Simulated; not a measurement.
# NaFeO2 (R-3m): notebook

One crystal, NaFeO2, is run at these levels: PBE; tasks: single point.

Program: an electronic-structure code. These are calculated values, not measurements. Logs are shortened: lines on timing, memory, paths and dates and some standing lists are left out, and cuts for length are marked.

## 1. Starting point

Symmetry: R-3m, No. 166, trigonal system. Conventional cell: a = 3.018 Å, b = 3.018 Å, c = 16.011 Å, α = 90.00°, β = 90.00°, γ = 120.00°. Fe (site symmetry -3m) has 6 O at 2.06 Å as nearest neighbours. Na (site symmetry -3m) is surrounded by 6 O at 2.35 Å. O (site symmetry 3m) is surrounded by 3 Fe at 2.06 Å and 3 Na at 2.35 Å.

The cell is a database's computed one.

## 2. Single point, PBE, collinear spin, program default start

input.yaml reads:

```yaml
crystal:
  lattice:
    - [1.5090029946, 0.8712232851, 5.337054717]
    - [-1.5090029946, 0.8712232851, 5.337054717]
    - [0.0, -1.7424465703, 5.337054717]
  atoms:
    - { symbol: Fe, position: [0.5, 0.5, 0.5] }
    - { symbol: Na, position: [0.0, 0.0, 0.0] }
    - { symbol: O, position: [0.23486116, 0.23486116, 0.23486116] }
    - { symbol: O, position: [0.76513884, 0.76513884, 0.76513884] }
hamiltonian:
  xc: pbe
  pseudopotentials: { kind: paw }
magnetization:
  spin_polarized: true
  initial_magnetization: 0.0
  spin_locking: { lock_magnetization: hard }
kpoints:
  mp_grid: { grid: [9, 9, 9] }
scf:
  occupations: { method: fermi_dirac, width: 0.05 }
  lower_state_search: "off"
output:
  forces: true
  stress: true
  eigenvalues: true
  write_density: true
  write_potential: true
  elf: true
  volumetric_format: npy
```

Potentials or basis: built-in PAW.

The run is started by

```sh
$ dft run input.yaml --threads 2 --pin off --max-ram 5632MiB --backend cpu --events-out ev --progress --plain --runs-dir out
```

The log of the run:

```text
Warning: output.stress: scf.convergence.dr2_threshold = 1e-7 eV (the SCF's general default) is looser than the 4e-10 eV advised for a printed stress (1e-10 eV for each atom of the cell: 4). What an SCF threshold leaves in a stress goes as its square root, and in the free energy as the threshold itself, and one threshold admits the most on a small cell: of the crystals measured, under no hybrid functional and no lock of the moments, on runs that ended without the residual-converged pass, on stresses that held no estimate of that error, the worst erred by over 100 MPa in a component at 1e-7 eV an atom and by under 5 at 1e-10. Set scf.convergence.dr2_threshold to 4e-10 eV or tighter. The threshold is an SCF's pass mark: one that does not reach it within its budget of iterations ends unconverged, or closes short of it on a stop that the run arms, and scf.convergence.dr2_threshold's page says what that costs each kind of run
Warning: RAYON_NUM_THREADS=2 ignored (pool sized by the plan → 2); use --threads N
basis.fft_grid_basis auto: the FFT boxes are laid along the combinations [[1, -1, 0], [0, 1, 0], [0, -1, 1]] of the cell's own vectors, 3.018, 5.614 and 3.018 Å long. The dense box has 24×40×24 points. Along the cell's own vectors, as sized, it would have 40×40×40, 2.78 times as many. Of the 12 symmetry operations that the crystal satisfies within crystal.symmetry.tolerance (time reversal apart; of a slab, those that keep its plane) the dense box along the cell's own vectors carries 12, and the one as laid loses 8 of those. basis.fft_grid_basis: typed keeps the cell's own vectors: state it where this run's energies or levels are differenced outside the engine with another run's, or held beside a run that keeps those vectors. Those combinations have planes normal to reciprocal vector 3, as the cell's own vectors have. Each planar average written beside output.write_density, output.write_potential has a row for each plane of the box: 24. The volumetric files lie along those combinations, not along the cell's own vectors: a cube or XSF file states them, and fields.json those of NumPy files.
Engine: dft, aarch64-unknown-linux-gnu
Pseudopotentials: kind: paw
Pseudopotential: Fe, paw, valence charge 16, recommended cutoff 420 eV (normal), Fe.paw
Pseudopotential: Na, paw, valence charge 9, recommended cutoff 420 eV (normal), Na.paw
Pseudopotential: O, paw, valence charge 6, recommended cutoff 420 eV (normal), O.paw
Functional definition: PBE
  parameter kappa = 0.804
  parameter beta = 0.06672455060314922
  exchange = pbe_x(kappa = kappa, mu = beta*pi^2/3)
  correlation = pbe_c(beta = beta)
Crystal: 4 atoms, lattice volume = 42.099 Å³
Basis set: ecut = 420 eV, 809 PW (Γ), FFT grids on a1−a2, a2, −a2+a3, exchange–correlation on 48×80×48 points (8 copies of the dense FFT grid, shifted against one another)
Bands: 23, of which v1, the nominal top of the filled ones, is band 19 counted from 1 (18 counted from 0)
Symmetry: 12 space group operations
Space group: R-3m (ITA 166), of the structure as read, at distance tolerance 3.5e-5 Å
k-points: 85 of 729
Non-local potential: Fe, projectors of the file, l = 0: 3, l = 1: 2, l = 2: 3, l = 3: 1
Non-local potential: Na, projectors of the file, l = 0: 3, l = 1: 2, l = 2: 1
Non-local potential: O, projectors of the file, l = 0: 2, l = 1: 2, l = 2: 1
PAW form: soft (Blöchl's): semilocal exchange-correlation on the pseudo side does not see the compensation charge
PAW one-centre angular grid: Fe, 590 points (default); XC on 64 Gauss nodes
PAW one-centre angular grid: Na, 110 points (default); XC on 64 Gauss nodes
PAW one-centre angular grid: O, 110 points (default); XC on 64 Gauss nodes
Initial density: superposition of atomic densities (chi_scale 0.1, normalization cell, long waves kept (reshape's long-wave potential 0.11 eV rms))
Initial wavefunctions: pseudopotential atomic-orbital guess
Functional: x = pbe(κ = 0.804, μ = 0.2195149727645171), c = pbe(β = 0.06672455060314922)
SCF iter   1: F=—  HF=-7105.255228 eV  |F-HF|=—  |Δ(HF+E_count)|=         —  Δρ=1.66e-1 (↑1.66e-1 ↓1.66e-1)  dr2=4.38e1  dr2_m=0.00e0  M=0.000 μB ∫|m|=0.000 μB  β_m=0.30  ethr=3.10e-3  ⟨swp⟩=5.2  Hψ=7359  notcnv=0
preconditioner: auto → Kerker (q_TF=auto, 2.670 Å⁻¹)  [metal: Δε(μ)=0.008 eV  Ē_g=14.060 eV  σ=0.050 eV  W_gap=0.04  n_scr=16 (ndim 8)  ℏωp=29.7 eV  f_vac=0.000  D(μ)=3.71/eV (n_scr^D=42)]
spin=Collinear: Kerker preconditioning applied to the charge; magnetization (m = ρ↑ − ρ↓) channel mixes plain (no charge-response kernel on spin).
SCF iter   2: F=—  HF=-7103.409237 eV  |F-HF|=—  |Δ(HF+E_count)|=    1.85e0  Δρ=9.59e-2 (↑9.59e-2 ↓9.59e-2)  dr2=1.12e1  dr2_m=0.00e0  M=0.000 μB ∫|m|=0.000 μB  β_m=0.25  ethr=3.10e-3  ⟨swp⟩=4.0  Hψ=5301  notcnv=0
SCF iter   3: F=—  HF=-7101.995441 eV  |F-HF|=—  |Δ(HF+E_count)|=    1.41e0  Δρ=4.49e-2 (↑4.49e-2 ↓4.49e-2)  dr2=1.99e0  dr2_m=0.00e0  M=0.000 μB ∫|m|=0.000 μB  β_m=0.47  ethr=3.10e-3  ⟨swp⟩=3.0  Hψ=4590  notcnv=0
SCF iter   4: F=—  HF=-7102.017939 eV  |F-HF|=—  |Δ(HF+E_count)|=   2.25e-2  Δρ=3.34e-2 (↑3.34e-2 ↓3.34e-2)  dr2=1.39e0  dr2_m=0.00e0  M=0.000 μB ∫|m|=0.000 μB  β_m=0.51  ethr=3.10e-3  ⟨swp⟩=2.8  Hψ=4600  notcnv=0
SCF iter   5: F=—  HF=-7101.911983 eV  |F-HF|=—  |Δ(HF+E_count)|=   1.06e-1  Δρ=2.33e-2 (↑2.33e-2 ↓2.33e-2)  dr2=8.77e-1  dr2_m=0.00e0  M=0.000 μB ∫|m|=0.000 μB  β_m=0.73  ethr=3.10e-3  ⟨swp⟩=2.0  Hψ=2823  notcnv=0
SCF iter   6: F=—  HF=-7101.806068 eV  |F-HF|=—  |Δ(HF+E_count)|=   1.06e-1  Δρ=3.89e-3 (↑3.89e-3 ↓3.89e-3)  dr2=3.00e-2  dr2_m=0.00e0  M=0.000 μB ∫|m|=0.000 μB  β_m=0.86  ethr=2.37e-3  ⟨swp⟩=2.0  Hψ=2298  notcnv=0
SCF iter   7: F=—  HF=-7101.801807 eV  |F-HF|=—  |Δ(HF+E_count)|=   4.26e-3  Δρ=1.48e-3 (↑1.48e-3 ↓1.48e-3)  dr2=4.74e-3  dr2_m=0.00e0  M=0.000 μB ∫|m|=0.000 μB  β_m=0.88  ethr=8.11e-5  ⟨swp⟩=2.2  Hψ=3371  notcnv=0
SCF iter   8: F=—  HF=-7101.801891 eV  |F-HF|=—  |Δ(HF+E_count)|=   8.41e-5  Δρ=1.87e-3 (↑1.87e-3 ↓1.87e-3)  dr2=6.76e-3  dr2_m=0.00e0  M=0.000 μB ∫|m|=0.000 μB  β_m=0.94  ethr=1.28e-5  ⟨swp⟩=1.0  Hψ=1955  notcnv=0
SCF iter   9: F=—  HF=-7101.801374 eV  |F-HF|=—  |Δ(HF+E_count)|=   5.17e-4  Δρ=1.01e-3 (↑1.01e-3 ↓1.01e-3)  dr2=1.95e-3  dr2_m=0.00e0  M=0.000 μB ∫|m|=0.000 μB  β_m=0.81  ethr=1.28e-5  ⟨swp⟩=1.0  Hψ=1955  notcnv=0
SCF iter  10: F=—  HF=-7101.801162 eV  |F-HF|=—  |Δ(HF+E_count)|=   2.12e-4  Δρ=1.42e-4 (↑1.42e-4 ↓1.42e-4)  dr2=3.97e-5  dr2_m=0.00e0  M=0.000 μB ∫|m|=0.000 μB  β_m=0.91  ethr=5.27e-6  ⟨swp⟩=1.3  Hψ=1977  notcnv=0
SCF iter  11: F=—  HF=-7101.801163 eV  |F-HF|=—  |Δ(HF+E_count)|=   1.50e-6  Δρ=4.98e-5 (↑4.98e-5 ↓4.98e-5)  dr2=2.97e-6  dr2_m=0.00e0  M=0.000 μB ∫|m|=0.000 μB  β_m=0.89  ethr=1.07e-7  ⟨swp⟩=2.0  Hψ=2470  notcnv=0
SCF iter  12: F=—  HF=-7101.801163 eV  |F-HF|=—  |Δ(HF+E_count)|=   1.07e-7  Δρ=1.63e-5 (↑1.63e-5 ↓1.63e-5)  dr2=1.65e-7  dr2_m=0.00e0  M=0.000 μB ∫|m|=0.000 μB  β_m=0.77  ethr=8.04e-9  ⟨swp⟩=2.0  Hψ=2454  notcnv=0
SCF iter  13: F=-7101.801163 eV  HF=-7101.801163 eV  |F-HF|=2.82e-8  |Δ(HF+E_count)|=   1.07e-8  Δρ=6.02e-6 (↑6.02e-6 ↓6.02e-6)  dr2=5.33e-8  dr2_m=0.00e0  M=0.000 μB ∫|m|=0.000 μB  ethr=2.70e-10  ⟨swp⟩=8.1  Hψ=12691  notcnv=0
SCF 1 converged in 13 iterations: F = -7101.801163 eV  dr2 = 5.33e-8
SCF converged after 13 iterations
Stability checked in part: among states of this total moment the steps that led to this state did not find it unstable. No probe was made; neither looks for a lower state of another moment (fixed_total_moment; see scf.lower_state_search)
Magnetization: 0.0000 μB (18.5000 up, 18.5000 down)
Absolute magnetization: 0.0000 μB (∫|ρ↑−ρ↓|)
Spin contamination: 0.0000 ħ² per cell (⟨S²⟩ above its minimum at these occupations)
Per-site moments (μB) at R_I (Å): [(0.0, 0.848217481533292), (0.0, 0.969327456083251), (0.0, 0.8482174815332924), (0.0, 0.848217481533292)]
Free energy (F): -7101.801163 eV
Harris-Foulkes:  -7101.801163 eV  (|F-HF|=2.82e-8)
Internal energy: -7101.720237 eV  (E = F + TS)
E sigma→0 (E₀):  -7101.760700 eV
Entropy (-TS):   -0.080927 eV (-20.232 meV/atom)
Fermi energy:    9.440494 (↑ 9.440494, ↓ 9.440494) eV
--- Per-component energies (eV) ---
  E_band       = -506.729791
  E_kinetic    = 812.891915
  E_local      = -4506.126036  (includes V_loc(G=0)·N_el)
  E_nonlocal   = 431.130717
  E_hartree    = 1773.764997
  E_xc         = -302.467314
  E_vxc        = -387.560091  (∫ρ·V_xc dr)
  E_paw        = -1942.421727  (= ΣΔE_a)
  E_vpaw       = -404.615281  (= ΣTr[D̂ρ^β])
  E_aug_tail   = 0.005686  (compensation charges beyond the density's cutoff)
  E_ewald      = -3368.498473
  E_smearing   = -0.080927  (= −TS)
  E_closure    = 0.000000  (closes the sum)
  Σ components = -7101.801163   (vs F -7101.801163, Δ=0.00e0)
--- Forces (eV/Å), atoms counted from 1 ---
  atom   1  Fe     0.00000000    -0.00000000    -0.00000000
  atom   2  Na    -0.00000000     0.00000000    -0.00000000
  atom   3  O      0.00000000     0.00000000    -1.60218476
  atom   4  O      0.00000000    -0.00000000     1.60218476
  max |Σ_I F_I| component: 6.66e-16 eV/Å
--- Stress (GPa, compression-positive) ---
      -15.209873       0.000000       0.000000
        0.000000     -15.209873      -0.000000
        0.000000      -0.000000     -13.361969
  P = ⅓ Tr σ = -14.5939 GPa (-145.939 kbar)
--- Band table (eV; the first three rows and the last of 170) ---
  k-point 0 ↑: bands = ["-77.6107", "-43.6860", "-43.6366", "-43.6366", "-41.5541", "-13.5332", "-13.4026", "-13.4026", "-9.6008", "-8.3206", "3.4061", "5.0647", "5.0647", "7.1278", "7.3592", "7.3592", "8.6898", "8.6898", "9.2806", "11.1954", "11.1954", "12.7766", "16.7556"]
  k-point 1 ↑: bands = ["-77.6102", "-43.6851", "-43.6427", "-43.6381", "-41.5515", "-13.5210", "-13.4351", "-13.4084", "-9.4864", "-8.3224", "3.5808", "4.8795", "5.1146", "6.6608", "7.0961", "7.2001", "8.7911", "8.9062", "9.3361", "10.9626", "11.1515", "13.3522", "17.2582"]
  k-point 2 ↑: bands = ["-77.6089", "-43.6827", "-43.6580", "-43.6417", "-41.5448", "-13.5160", "-13.4882", "-13.4229", "-9.1901", "-8.3239", "4.0106", "4.5569", "5.2284", "5.4485", "6.6636", "7.1207", "8.7984", "9.1939", "9.4442", "10.6259", "11.0900", "14.6587", "18.1508"]
  k-point 84 ↓: bands = ["-77.6102", "-43.6852", "-43.6427", "-43.6381", "-41.5514", "-13.5363", "-13.4344", "-13.4084", "-9.2914", "-8.5304", "4.2082", "4.6824", "5.1427", "6.3733", "6.6724", "7.0444", "8.7732", "8.9012", "9.4373", "10.9014", "11.1880", "15.1258", "15.6262"]
```

Wall time 4.8 s (2 threads of Arm Neoverse V1, shared host); peak memory 0.4 GiB.

What came out:

| Property | Result |
| --- | --- |
| Free energy | -7101.8012 eV |
| Pressure | -14.6 GPa |
| Largest force | 1.602 eV/Å |
| Net moment | 0.00 μB per cell |
| Absolute moment | 0.00 μB per cell |

Forces on the atoms (eV/Å):
```
Fe   0.000  0.000  0.000
Na   0.000  0.000  0.000
O    0.000  0.000 -1.602
O    0.000  0.000  1.602
```

Caveat: the pressure holds a Pulay correction of +0.6 GPa for the finite cutoff; the total moment is fixed, so each spin has its own Fermi level; forces of over 1 eV/Å show positions far from the minimum, so gaps and moduli don't describe the material at rest; the thresholds are loose for stress.

## 3. Single point, PBE, collinear spin, ferromagnetic start

input.yaml, as its differences from that of step 2:

```diff
@@ -6,3 +6,3 @@
   atoms:
-    - { symbol: Fe, position: [0.5, 0.5, 0.5] }
+    - { symbol: Fe, position: [0.5, 0.5, 0.5], spin: 0.8 }
     - { symbol: Na, position: [0.0, 0.0, 0.0] }
@@ -15,3 +15,3 @@
   spin_polarized: true
-  initial_magnetization: 0.0
+  initial_magnetization: 0.8
   spin_locking: { lock_magnetization: hard }
```

Potentials or basis: built-in PAW.

The run is started by

```sh
$ dft run input.yaml --threads 2 --pin off --max-ram 5632MiB --backend cpu --events-out ev --progress --plain --runs-dir out
```

Wall time 11 s (2 threads of Arm Neoverse V1, shared host); peak memory 0.42 GiB.

The run converged. Its results:

```
Free energy     : -7101.9709 eV
Pressure        : -13.9 GPa
Largest force   : 1.558 eV/Å
Net moment      : 0.80 μB per cell
Absolute moment : 0.90 μB per cell
Site moments    : Fe +0.75; Na +0.00; O -0.01 μB
```

Forces in eV/Å, atoms in the order of the input:
```
Fe   0.000  0.000  0.000
Na   0.000  0.000  0.000
O    0.000  0.000 -1.558
O    0.000  0.000  1.558
```

Stress tensor (GPa, compression positive):
```
-14.47   0.00   0.00
  0.00 -14.47   0.00
  0.00   0.00 -12.78
```

Caveat: the pressure holds a Pulay correction of +0.6 GPa for the finite cutoff; the total moment is fixed, so each spin has its own Fermi level; a cell with one magnetic atom can't hold antiferromagnetic order, which such compounds often take; forces of over 1 eV/Å show positions far from the minimum, so gaps and moduli don't describe the material at rest; the thresholds are loose for stress.

## 4. Single point, PBE, collinear spin, ferromagnetic start

input.yaml, as its differences from that of step 3:

```diff
@@ -6,3 +6,3 @@
   atoms:
-    - { symbol: Fe, position: [0.5, 0.5, 0.5], spin: 0.8 }
+    - { symbol: Fe, position: [0.5, 0.5, 0.5], spin: 1.5 }
     - { symbol: Na, position: [0.0, 0.0, 0.0] }
@@ -15,3 +15,3 @@
   spin_polarized: true
-  initial_magnetization: 0.8
+  initial_magnetization: 1.5
   spin_locking: { lock_magnetization: hard }
@@ -26,5 +26 @@
   eigenvalues: true
-  write_density: true
-  write_potential: true
-  elf: true
-  volumetric_format: npy
```

The run is started by

```sh
$ dft run input.yaml --threads 2 --pin off --max-ram 5632MiB --backend cpu --events-out ev --progress --plain --runs-dir out
```

Run time: 6.7 s. Hardware: 2 threads of Arm Neoverse V1, shared host; peak memory 0.41 GiB.

The run converged. Its results:

```
Free energy     : -7101.9832 eV
Pressure        : -11.5 GPa
Largest force   : 1.251 eV/Å
Net moment      : 1.50 μB per cell
Absolute moment : 1.61 μB per cell
Site moments    : Fe +1.40; Na +0.00; O -0.01 μB
```

Forces on the atoms (eV/Å):
```
Fe   0.000  0.000  0.000
Na   0.000  0.000  0.000
O    0.000  0.000 -1.251
O    0.000  0.000  1.251
```

Stress tensor (GPa, compression positive):
```
-12.65   0.00   0.00
  0.00 -12.65   0.00
  0.00   0.00  -9.35
```

Caveat: the pressure holds a Pulay correction of +0.6 GPa for the finite cutoff; the total moment is fixed, so each spin has its own Fermi level; a cell with one magnetic atom can't hold antiferromagnetic order, which such compounds often take; forces of over 1 eV/Å show positions far from the minimum, so gaps and moduli don't describe the material at rest; the thresholds are loose for stress.

## 5. Single point, PBE, collinear spin, ferromagnetic start

input.yaml, as its differences from that of step 4:

```diff
@@ -6,3 +6,3 @@
   atoms:
-    - { symbol: Fe, position: [0.5, 0.5, 0.5], spin: 1.5 }
+    - { symbol: Fe, position: [0.5, 0.5, 0.5], spin: 2.2 }
     - { symbol: Na, position: [0.0, 0.0, 0.0] }
@@ -15,3 +15,3 @@
   spin_polarized: true
-  initial_magnetization: 1.5
+  initial_magnetization: 2.2
   spin_locking: { lock_magnetization: hard }
```

The run is started by

```sh
$ dft run input.yaml --threads 2 --pin off --max-ram 5632MiB --backend cpu --events-out ev --progress --plain --runs-dir out
```

Run time: 8 s. Hardware: 2 threads of Arm Neoverse V1, shared host; peak memory 0.41 GiB.

It converged, with:

```
Free energy     : -7101.9608 eV
Pressure        : -8.3 GPa
Largest force   : 0.943 eV/Å
Net moment      : 2.20 μB per cell
Absolute moment : 2.27 μB per cell
Site moments    : Fe +2.00; Na +0.00; O +0.01 μB
```

Forces on the atoms (eV/Å):
```
Fe   0.000  0.000  0.000
Na   0.000  0.000  0.000
O    0.000  0.000 -0.943
O    0.000  0.000  0.943
```

Stress tensor (GPa, compression positive):
```
-9.48  0.00  0.00
 0.00 -9.48  0.00
 0.00  0.00 -5.90
```

Caveat: the pressure holds a Pulay correction of +0.6 GPa for the finite cutoff; the total moment is fixed, so each spin has its own Fermi level; a cell with one magnetic atom can't hold antiferromagnetic order, which such compounds often take; the thresholds are loose for stress.

## 6. The runs side by side

| spin | fixed moment (μB) | pressure (GPa) | moment (μB) | largest force (eV/Å) |
| --- | --- | --- | --- | --- |
| collinear, program default start | 0.0 | -14.6 | 0.00 | 1.60 |
| collinear, ferromagnetic start | 0.8 | -13.9 | 0.80 | 1.56 |
| collinear, ferromagnetic start | 1.5 | -11.5 | 1.50 | 1.25 |
| collinear, ferromagnetic start | 2.2 | -8.3 | 2.20 | 0.94 |

Alike in all rows: task single point; level PBE; potentials or basis built-in PAW; cell as given; k mesh 9 × 9 × 9; cutoff (eV) 420; smearing fermi-dirac 0.05 eV.

Caveats: the total moment is fixed, so each spin has its own Fermi level; the thresholds are loose for stress; forces of over 1 eV/Å show positions far from the minimum, so gaps and moduli don't describe the material at rest (some runs); a cell with one magnetic atom can't hold antiferromagnetic order, which such compounds often take (some runs).

Absolute energies hang on the potentials; compare differences alone.
